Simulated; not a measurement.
The calculation used an electronic-structure code, DFT PBE, scalar-relativistic, plane waves, PAW. All cells share a 420 eV cutoff and Γ-centred k meshes spaced at most 0.3 Å⁻¹ (0.19 for metals, 2π included).

Temperature and zero-point effects are left out. Only the structures computed here compete, so a lower one can exist. For metals, differences of a few meV/atom aren't resolved. No run is spin-polarised.

**Question.** Which is lower for MgSe, the rock salt or the zinc blende structure, and by how much?

**Answer.** The zinc blende structure, by 15 meV/atom. It takes 26.9 Å³/atom against 20.9.

**Question.** Which is lower for MgSe, the rock salt or the caesium chloride structure, and by how much?

**Answer.** The rock salt structure, by 562 meV/atom. It takes 20.9 Å³/atom against 20.5.

**Question.** Which is lower for MgSe, the rock salt or the wurtzite structure, and by how much?

**Answer.** The wurtzite structure, by 20 meV/atom. It takes 26.9 Å³/atom against 20.9.

Timing: 13 of the runs behind this (PBE cell relaxation; inputs of 2 to 4 atoms) needed 2.4 to 93 s of wall time each (median 7.8 s), on 1 to 2 threads of various AMD EPYC, Arm Neoverse and Intel Xeon processors (where recorded). Some hosts were shared, and the program was a development build.
